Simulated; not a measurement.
**CaMg2Bi2: the cell at several levels of theory**

One table from this session's results is given with a row withheld; the runs are named, their logs left out.

Code: an electronic-structure code. PAW datasets, plane waves, zero pressure. Calculated at 0 K for a non-magnetic cell.

## The structure to begin with

It is trigonal, P-3m1 (No. 164); a = 4.761 Å, c = 7.729 Å in the conventional setting, 30.34 Å³ an atom. Ca has 6 Bi at 3.32 Å; Mg has 4 Bi at 2.93–2.98 Å; Bi has 4 Mg at 2.93–2.98 Å and 3 Ca at 3.32 Å.

Coordinates:

```
Ca Mg Bi
1.0
     4.76114    0.00000    0.00000
    -2.38057    4.12327    0.00000
     0.00000    0.00000    7.72861
Ca Mg Bi
1 2 2
Direct
  0.00000 0.00000 0.00000
  0.66667 0.33333 0.37234
  0.33333 0.66667 0.62766
  0.33333 0.66667 0.24182
  0.66667 0.33333 0.75818
```

Set-up of the first run:

Input file input.yaml:

```yaml
crystal:
  lattice:
    - [4.7611420885, 0.0, 0.0]
    - [-2.3805710442, 4.1232699996, 0.0]
    - [0.0, 0.0, 7.72860846]
  atoms:
    - { symbol: Ca, position: [0.0, 0.0, 0.0] }
    - { symbol: Mg, position: [0.66666667, 0.33333333, 0.3723424] }
    - { symbol: Mg, position: [0.33333333, 0.66666667, 0.6276576] }
    - { symbol: Bi, position: [0.33333333, 0.66666667, 0.24181643] }
    - { symbol: Bi, position: [0.66666667, 0.33333333, 0.75818357] }
kpoints:
  mp_grid: { grid: [6, 6, 4] }
hamiltonian:
  xc: pbe
scf:
  occupations: { method: fermi_dirac, width: 0.02 }
relax:
  f_tol: 0.005
  cell: {}
```

Run with:

```
dft run input.yaml --threads 2 --pin off --max-ram 18432MiB --backend cpu --events-out ev --progress --plain --runs-dir out
```

Steps of the session up to this table: PBE: cell and atoms; Relaxation with r2SCAN; Relaxing with PBEsol; Relaxing with LDA.

One table of the session follows, with a row left open; its other results are not shown here.

| level | a (Å) | c (Å) | volume (Å³/atom) |
| --- | --- | --- | --- |
| PBE | 4.793 | 7.723 | 30.730 |
| r2SCAN | ? | ? | ? |
| PBEsol | 4.736 | 7.592 | 29.496 |
| LDA | 4.678 | 7.486 | 28.381 |

Q: Estimate the row for r2SCAN from the others.

**Answer.** a (Å): 4.752; c (Å): 7.700; volume (Å³/atom): 30.119. In the column «a (Å)» it lies between PBEsol (4.736) and PBE (4.793).

To keep in mind: The calculation is for a static lattice, without the thermal expansion and zero-point motion that a measured cell holds.

Wall times with 5 atoms in the input: PBEsol relaxation, 9 s; PBE relaxation, 9.2 s; LDA relaxation, 10 s; r2SCAN relaxation, 23 s. They ran on 2 threads of AMD EPYC 7R13 (Zen 3). The times give a sense of scale, and aren't a controlled comparison. The hosts were shared, so the times are rough. The program was a development build.
